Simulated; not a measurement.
**Mg on a Pb site in TePb, calculated**

All numbers are calculated (PBE, no spin polarisation, no spin-orbit coupling; PAW set soft_2, 420 eV, k-mesh 2×2×2), not measured.

The relaxed host crystal (Kohn–Sham gap 0.83 eV):

```
Te Pb
1.0
     0.00000    3.28478    3.28478
     3.28478    0.00000    3.28478
     3.28478    3.28478    0.00000
Te Pb
1 1
Direct
  0.00000 0.00000 0.00000
  0.50000 0.50000 0.50000
```

Supercell of 54 atoms, rows of the matrix [[3,-3,0],[3,0,-3],[3,0,0]] times the cell vectors; Mg on a Pb site at (0.500, 0.500, 0.500) in fractions of the cell above. Atoms are relaxed at the host's cell.

Distances from the Mg atom (Å), by shell of the perfect crystal:

```csv
shell,perfect crystal,"relaxed, charge 0"
6 Te,3.28,3.10
12 Pb,4.65,4.63
```

```tsv
charge	gap of the cell on the mesh (eV)	carriers
0	0.92	none in the bands
```

On this mesh the host's own supercell has a gap of 0.83 eV.

Formation energy of the neutral defect: -0.62 eV, taking atoms from and to the elements' standard states (no corrections for gases), so it belongs to those chemical potentials alone.

A negative value doesn't mean that the atoms enter by themselves: with the elements as reservoirs, compounds of them would form first.

Caveats: semilocal functionals make gaps too small, which shifts levels too; small supercell, so energies and levels can be off by tenths of an eV; the atoms kept the symmetry of the start, so a distorted state could lie lower.

Mg replaces Pb as an isovalent cation, so the neutral cell has no carriers in its bands and gives no sign of doping. The six Te neighbours move inward from 3.28 to 3.10 Å because Mg²⁺ is smaller than Pb²⁺, while the Pb shell hardly shifts, so the strain is taken up mainly by the adjacent Te atoms. The negative formation energy reflects the strongly electropositive character of Mg, which binds Te more strongly than Pb does; it is not a measure of solubility against MgTe.

The gap widens from 0.83 to 0.92 eV, in line with the known effect of alloying with Mg. Mg lacks the filled 6s shell that pushes up the Te 5p valence edge and the low-lying 6p states that form the conduction edge, so both edges probably move apart, though the gap alone cannot apportion the shift. The host gap itself is well above the measured one, contrary to the usual semilocal error, most likely because spin-orbit coupling, which lowers the Pb 6p conduction edge, is missing.

Cost: 4 of the runs behind this (inputs of 2 to 54 atoms) took 0.91 s to 2.3 min of wall time each, on 8 threads of Arm Neoverse V2. Among them: PBE cell relaxation (2 atoms), 1.1 s; PBE single point (54 atoms), 31 s; PBE relaxation (54 atoms), 2.3 min. Launch command: `dft run input.yaml --threads 8 --pin off --max-ram 16384MiB --backend cpu --events-out ev --progress --plain --runs-dir out`. Each time covers all that its run computed. The machines were shared, and the program was a development build.
